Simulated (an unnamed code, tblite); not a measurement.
AlGaP2: GFN2-xTB, run from Python

These are simulated results from tblite 0.8.0, not measurements. The cell began as a database structure and was relaxed with r2SCAN in plane waves (unnamed code). It may be hypothetical. All runs are without spin polarisation.

Space group P-4m2 (No. 115), tetragonal; a = 3.868 Å, c = 5.459 Å in the conventional setting, 20.42 Å³ an atom. Around Al lie 4 P at 2.37 Å; around Ga lie 4 P at 2.37 Å; around P lie 2 Al at 2.37 Å and 2 Ga at 2.37 Å.

tblite solves periodic systems at the zone centre alone, so the script builds a cluster of 3×3×2 conventional cells (72 atoms), which folds in a coarse mesh of k points.

Input script:

```python
import json
from ase import Atoms
from ase.build import make_supercell
from ase.units import Bohr, GPa, Hartree
from tblite.interface import Calculator

atoms = Atoms(['Al', 'Ga', 'P', 'P'],
              cell=[[3.867889, 0.0, 0.0], [0.0, 3.867889, 0.0], [0.0, 0.0, 5.458708]],
              scaled_positions=[[0.5, 0.5, 0.5], [0.0, 0.0, 0.0], [0.0, 0.5, 0.250187], [0.5, 0.0, 0.749813]],
              pbc=True)
cluster = make_supercell(atoms, [[3, 0, 0], [0, 3, 0], [0, 0, 2]])
calc = Calculator('GFN2-xTB', cluster.numbers, cluster.positions / Bohr, lattice=cluster.cell[:] / Bohr, periodic=cluster.pbc)
calc.set('temperature', 0.02 / Hartree)
calc.set('max-iter', 150)
res = calc.singlepoint()
levels = res.get('orbital-energies') * Hartree
nv = round(res.get('orbital-occupations').sum() / 2)
cells = len(cluster) // len(atoms)
out = {'energy_per_cell': res.get('energy') * Hartree / cells, 'homo': levels[nv - 1], 'lumo': levels[nv],
       'stress': (-res.get('virial') * Hartree / cluster.get_volume() / GPa).tolist(), 'charges': res.get('charges')[:len(atoms)].tolist(), 'electrons': 2 * nv / cells}
json.dump(out, open('results.json', 'w'))
for key, value in out.items():
    print(key, value)
```

Command: `python run.py`.

Output:

```
------------------------------------------------------------
  cycle        total energy    energy error   density error
------------------------------------------------------------
      1     -129.3914351949  -1.3021233E+02   3.4162447E-01
      2     -132.3726705460  -2.9812354E+00   2.3502158E-01
      3     -132.6188209063  -2.4615036E-01   1.4616052E-01
      4     -132.8045843068  -1.8576340E-01   9.6771248E-02
      5     -133.6375166052  -8.3293230E-01   4.1934937E-02
      6     -133.6219503170   1.5566288E-02   2.6035944E-02
      7     -133.6382717397  -1.6321423E-02   1.4066768E-02
      8     -133.6397290200  -1.4572803E-03   5.3710942E-03
      9     -133.6403069471  -5.7792715E-04   4.7072661E-03
     10     -133.6398729250   4.3402210E-04   4.2723622E-03
     11     -133.6415958010  -1.7228760E-03   9.9509554E-04
     12     -133.6416291705  -3.3369491E-05   6.9589712E-04
     13     -133.6416633784  -3.4207921E-05   2.9117949E-04
     14     -133.6416717521  -8.3737310E-06   2.8117503E-05
     15     -133.6416714148   3.3730674E-07   6.1790879E-05
     16     -133.6416717340  -3.1919333E-07   1.9103428E-05
------------------------------------------------------------

energy_per_cell -202.03195102758514
homo -9.870004329353742
lumo -7.571345919637713
stress [[4.815932374443696, -1.1952541167652524e-06, -1.5810521956033818e-07], [-1.1952541167602923e-06, 4.815928234508294, -2.948419706236663e-07], [-1.5810521953841003e-07, -2.948419704052691e-07, 4.500857651396671]]
charges [0.3984616556302034, 0.10753786919803054, -0.25298651613233614, -0.25298545827272745]
electrons 16.0
```

The cycle table is in hartree for the whole cluster, and the lines after it are in eV (the energy for one cell). The printed stress is in GPa and positive in compression, and the pressure is its mean diagonal.

GFN2-xTB gives a gap of 2.30 eV. On the same cell, plane-wave PBE (unnamed code, 6×6×6 k points and the special points) gives a gap of 1.60 eV and r2SCAN a gap of 1.89 eV; on shared hosts these took about 6.1 and 12 core-seconds on the 4-atom cell. Semilocal gaps usually lie below measured ones. xTB was fitted to molecules, so gaps, charges and pressures of solids can be far off, and the gap also depends on the size of the cluster.

The same script was run on cells scaled at fixed shape and fractional coordinates:

```tsv
volume (Å³/atom)	energy (meV/atom)	pressure (GPa, positive in compression)	gap (eV)
17.97	172.8	19.66	2.43
19.19	58.0	10.82	2.39
20.42	0.0	4.71	2.30
21.64	-19.1	0.38	2.15
22.87	-9.9	-2.70	1.91
```

A Birch-Murnaghan fit puts the minimum at 21.79 Å³/atom, 6.7 % above the given cell, with a bulk modulus of 61.3 GPa at fixed shape.

xTB was fitted mostly to molecules, and a small cluster samples few k points, so gaps, pressures and kinks along a curve can be far from a solid's.
